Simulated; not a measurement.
# LaGe (Cmcm): a single-point run

Aim: a sound single-point run of LaGe (Cmcm). The structure is shown as the input types it.

Method: DFT PBE, scalar-relativistic, plane waves, PAW.

1 further run of the same task is left out (it didn't finish).

## Step 1: Starting point

It takes space group Cmcm (No. 63, orthorhombic). Conventional cell: a = 4.587 Å, b = 13.898 Å, c = 6.781 Å, α = 90.00°, β = 90.00°, γ = 90.00°. La (site symmetry m2m) has 8 Ge at 3.17 to 3.34 Å and 5 La at 3.63 to 3.90 Å as nearest neighbours. Around La (site symmetry m2m) lie 6 Ge at 3.18 to 3.19 Å. Ge (site symmetry m) is surrounded by 2 Ge at 2.65 to 2.85 Å.

Coordinates:

```cif
data_structure
_symmetry_space_group_name_H-M 'Cmcm'
_symmetry_Int_Tables_number 63
_cell_length_a 4.5874
_cell_length_b 13.8976
_cell_length_c 6.7806
_cell_angle_alpha 90.000
_cell_angle_beta 90.000
_cell_angle_gamma 90.000
_cell_volume 432.29
loop_
_atom_site_label
_atom_site_type_symbol
_atom_site_symmetry_multiplicity
_atom_site_Wyckoff_symbol
_atom_site_fract_x
_atom_site_fract_y
_atom_site_fract_z
_atom_site_occupancy
La1 La 4 c 0.50000 0.54702 0.75000 1
La2 La 4 c 0.50000 0.72573 0.25000 1
Ge1 Ge 8 f 0.50000 0.90106 0.55456 1
```

## Step 2: The run

Input file input.yaml:

```yaml
crystal:
  lattice:
    - [2.2937089009, -6.9488191414, 0.0]
    - [2.2937089009, 6.9488191414, 0.0]
    - [0.0, 0.0, 6.780576957]
  atoms:
    - { symbol: La, position: [0.9529807071, 0.0470192929, 0.75] }
    - { symbol: La, position: [0.0470192929, 0.9529807071, 0.25] }
    - { symbol: La, position: [0.7742701269, 0.2257298731, 0.25] }
    - { symbol: La, position: [0.2257298731, 0.7742701269, 0.75] }
    - { symbol: Ge, position: [0.5989352571, 0.4010647429, 0.554559304] }
    - { symbol: Ge, position: [0.4010647429, 0.5989352571, 0.054559304] }
    - { symbol: Ge, position: [0.4010647429, 0.5989352571, 0.445440696] }
    - { symbol: Ge, position: [0.5989352571, 0.4010647429, 0.945440696] }
basis:
  ecutwfc: "80 eV"
  ecutrho_ratio: 4
kpoints:
  mp_grid: { grid: [8, 8, 4] }
hamiltonian:
  xc: pbe
scf:
  occupations: { method: gaussian, width: 0.05 }
  max_iter: 75
output:
  forces: true
  stress: true
```

Launch:

```console
$ dft run input.yaml --threads 4 --pin off --max-ram 8192MiB --backend cpu --events-out ev --progress --plain --runs-dir out
```

Log, shortened:

```text
Warning: basis.ecutwfc = 80 eV is below the records' recommended 420 eV, and the density's cutoff is lower with it unless basis.ecutrho_ratio is high enough to keep the records' density cutoff: compare with a run at a higher cutoff
Warning: basis.ecutrho_ratio = 4 (ecutrho = 320 eV) is below the records' recommended 1680 eV
Warning: RAYON_NUM_THREADS=4 ignored (pool sized by the plan → 4); use --threads N
[...]
Pseudopotentials: kind: paw
Pseudopotential: La, paw, valence charge 11, recommended cutoff 420 eV (normal), La.paw
Pseudopotential: Ge, paw, valence charge 14, recommended cutoff 420 eV (normal), Ge.paw
Functional definition: PBE
[...]
Crystal: 8 atoms, lattice volume = 216.145 Å³
Basis set: ecut = 80 eV, 349 PW (Γ), exchange–correlation on 48×48×40 points (8 copies of the dense FFT grid, shifted against one another)
Bands: 58, of which v1, the nominal top of the filled ones, is band 50 counted from 1 (49 counted from 0)
Symmetry: 8 space group operations
Space group: Cmcm (ITA 63), of the structure as read, at distance tolerance 6.0e-5 Å
k-points: 63 of 256
[...]
SCF iter   1: F=—  HF=-41148.384163 eV  |F-HF|=—  |Δ(HF+E_count)|=         —  Δρ=1.26e0  dr2=2.00e3  ethr=1.77e-3  ⟨swp⟩=6.0  Hψ=15058  notcnv=0
[...]
SCF iter  13: F=-40028.803494 eV  HF=-40028.803494 eV  |F-HF|=1.96e-8  |Δ(HF+E_count)|=   4.15e-8  Δρ=3.61e-6  dr2=3.61e-8  ethr=2.16e-10  ⟨swp⟩=12.9  Hψ=14686  notcnv=0
[...]
SCF converged after 13 iterations
Free energy (F): -40028.803494 eV
[...]
E sigma→0 (E₀):  -40028.797694 eV
Entropy (-TS):   -0.011601 eV (-1.450 meV/atom)
Fermi energy:    7.902041 eV
[...]
--- Forces (eV/Å), atoms counted from 1 ---
  atom   1  La     0.00000000    -1.79765882     0.00000000
  atom   2  La     0.00000000     1.79765882     0.00000000
  atom   3  La     0.00000000    -2.45773125     0.00000000
  atom   4  La     0.00000000     2.45773125     0.00000000
  atom   5  Ge     0.00000000    -7.36869936    -1.61364459
  atom   6  Ge     0.00000000     7.36869936    -1.61364459
  atom   7  Ge     0.00000000     7.36869936     1.61364459
  atom   8  Ge     0.00000000    -7.36869936     1.61364459
[...]
--- Stress (GPa, compression-positive) ---
     -120.662044       0.000000       0.000000
        0.000000     -45.312193       0.000000
        0.000000       0.000000     -37.100724
  P = ⅓ Tr σ = -67.6917 GPa (-676.917 kbar)
```

Run time: 2.7 s. Hardware: 4 threads of Intel Xeon Platinum 8488C (Sapphire Rapids), shared host; peak memory 0.49 GiB.

## Step 3: Can this be trusted?

The program finished normally, with warnings (cutoff below recommended). It gives a pressure of -68 GPa and a largest force of 7.5 eV/Å, which is large.

In the input, basis.ecutwfc is 80 eV. The cutoff lies far under what these potentials need. The potentials' recommended cutoff is 420 eV.

Run again and compare: set basis.ecutwfc to 420.

## Step 4: Second run, to compare

Other changes include scf.max_iter, kpoints.band_path, scf.n_extra_bands, output requests.

input.yaml: that of step 2 with these lines changed.

```diff
@@ -15,3 +15,3 @@
 basis:
-  ecutwfc: "80 eV"
+  ecutwfc: 420
   ecutrho_ratio: 4
@@ -19,2 +19,9 @@
   mp_grid: { grid: [8, 8, 4] }
+  band_path:
+    path:
+      - [[0.0, 0.0, 0.0], [-0.5, 0.5, 0.0], [-0.27723922, 0.72276078, 0.0]]
+      - [[0.27723922, 0.27723922, 0.0], [0.0, 0.0, 0.0], [0.0, 0.0, 0.5], [0.27723922, 0.27723922, 0.5]]
+      - [[-0.27723922, 0.72276078, 0.5], [-0.5, 0.5, 0.5], [-0.5, 0.5, 0.0]]
+      - [[0.0, 0.0, 0.0], [0.0, 0.5, 0.0], [0.0, 0.5, 0.5], [0.0, 0.0, 0.5], [-0.5, 0.5, 0.5]]
+    npoints: 14
 hamiltonian:
@@ -23,3 +30,3 @@
   occupations: { method: gaussian, width: 0.05 }
-  max_iter: 75
+  n_extra_bands: 33
 output:
@@ -27 +34,10 @@
   stress: true
+  eigenvalues: true
+  populations: true
+  hubbard: { sites: [{ species: La, l: f }] }
+  dos: { projected: true, de: 0.02, nscf_kmesh: { grid: [12, 12, 6] } }
+  bader: true
+  write_density: true
+  write_potential: true
+  elf: true
+  volumetric_format: npy
```

Launch:

```console
$ dft run input.yaml --threads 4 --pin off --max-ram 8192MiB --backend cpu --events-out ev --progress --plain --runs-dir out
```

From the output:

```text
[...]
Basis set: ecut = 420 eV, 4215 PW (Γ), exchange–correlation on 100×100×96 points (8 copies of the dense FFT grid, shifted against one another)
[...]
k-points: 63 of 256
[...]
SCF iter   1: F=—  HF=-42187.149770 eV  |F-HF|=—  |Δ(HF+E_count)|=         —  Δρ=3.29e-3  dr2=9.31e-2  ethr=1.77e-3  ⟨swp⟩=5.3  Hψ=18604  notcnv=0  defer=68
preconditioner: auto → Kerker (q_TF=auto, 2.399 Å⁻¹)  [metal: Δε(μ)=0.015 eV  Ē_g=17.684 eV  σ=0.050 eV  W_gap=0.17  n_scr=52 (ndim 8)  ℏωp=24.2 eV  f_vac=0.000  D(μ)=5.46/eV (n_scr^D=36)]
SCF iter   2: F=—  HF=-42187.138230 eV  |F-HF|=—  |Δ(HF+E_count)|=   1.15e-2  Δρ=1.93e-3  dr2=2.84e-2  ethr=9.31e-5  ⟨swp⟩=1.6  Hψ=6142  notcnv=0  defer=1535
[...]
SCF iter   6: F=—  HF=-42187.135916 eV  |F-HF|=—  |Δ(HF+E_count)|=   8.94e-5  Δρ=2.09e-5  dr2=1.63e-6  ethr=2.06e-8  ⟨swp⟩=2.8  Hψ=7170  notcnv=0  defer=1515
SCF iter   7: F=-42187.135916 eV  HF=-42187.135916 eV  |F-HF|=5.06e-9  |Δ(HF+E_count)|=   2.95e-9  Δρ=5.74e-6  dr2=8.07e-8  ethr=1.00e-10  ⟨swp⟩=12.5  Hψ=38948  notcnv=0
[...]
SCF converged after 7 iterations
Free energy (F): -42187.135916 eV
[...]
E sigma→0 (E₀):  -42187.132039 eV
[...]
Fermi energy:    11.300588 eV
[...]
  P = ⅓ Tr σ = -0.0030 GPa (-0.030 kbar)
[...]
```

It took 62 s on 4 threads of Intel Xeon Platinum 8488C (Sapphire Rapids), shared host; peak memory 2.1 GiB.

Axes a, b and c in the maps are those of this run's conventional cell (a, b, c = 4.587, 13.898, 6.781 Å).

Density in a lattice plane of the grid's cell (edges 13.90 and 6.78 Å, at 0.000 of the third edge), which holds La and Ge.

Values in e/Å³, 6 rows by 12 columns:
```
1.18 1.41 0.07 0.06 0.24 0.88 0.12 0.13 0.15 1.57 0.80 0.08
1.18 1.41 0.07 0.06 0.24 0.88 0.12 0.13 0.15 1.57 0.80 0.08
0.08 0.09 0.07 0.08 0.42 8.16 0.26 8.16 0.42 0.08 0.07 0.09
1.18 0.08 0.80 1.57 0.15 0.13 0.12 0.88 0.24 0.06 0.07 1.41
1.18 0.08 0.80 1.57 0.15 0.13 0.12 0.88 0.24 0.06 0.07 1.41
0.08 0.09 0.07 0.08 0.42 8.16 0.26 8.16 0.42 0.08 0.07 0.09
```
Columns run along the first of these edges and rows up along the second, over one cell in 12 and 6 even steps from the bottom left corner. Atoms in the plane (fractional): La at (0.05, 0.75), La at (0.95, 0.25), La at (0.23, 0.25), La at (0.77, 0.75), Ge at (0.40, 0.55), Ge at (0.60, 0.05), Ge at (0.60, 0.45), Ge at (0.40, 0.95).

ELF in the same plane.

Ten even steps from '0' (0.05) to '9' (0.82):
```
586113465003555642883021
928713435445214419649103
928713435445214419649103
586113465003555642883021
001100046104640164000110
512038824655530056431168
930194691441254453431782
930194691441254453431782
512038824655530056431168
001100046104640164000110
```
Columns run along the first of these edges and rows up along the second, over one cell in 24 and 10 even steps from the bottom left corner. Atoms in the plane (fractional): La at (0.05, 0.75), La at (0.95, 0.25), La at (0.23, 0.25), La at (0.77, 0.75), Ge at (0.40, 0.55), Ge at (0.60, 0.05), Ge at (0.60, 0.45), Ge at (0.40, 0.95).

Both are smooth fields of the valence electrons: close to the nuclei they are not physical.

The highest ELF values outside the cores: 0.72 beside Ge, off the lines to its neighbours, 1.3 Å from Ge; 0.56 on the Ge–Ge line, 1.3 Å from Ge.

```
       run     ending    energy change  pressure (GPa)  gap (eV)  force (eV/Å)  cycles   time
 first try  converged  +269.79 eV/atom           -67.7      0.00          7.54      13  2.7 s
second try  converged                0             0.0      0.00          0.00       7   62 s
```

## Step 5: Results

| quantity | value |
| --- | --- |
| first try | converged, 13 SCF cycles |
| fault in the input | cutoff far too low |
| second try | converged, 7 SCF cycles |
| energy (zero set by the potentials) | -42187.1359 eV |
| pressure | 0.00 GPa |
| gap on the mesh | none (metal on this mesh) |
| largest force | 0.005 eV/Å |

Both runs converge, but the first lies +269.79 eV/atom from the second; on mending, the pressure goes from -67.7 to 0.0 GPa, the largest force goes from 7.54 to 0.00 eV/Å. The second, on usual settings, is the one to trust of the two, though its own convergence isn't tested here. The largest force in the second run is 0.005 eV/Å, so the atoms are close to their relaxed places.
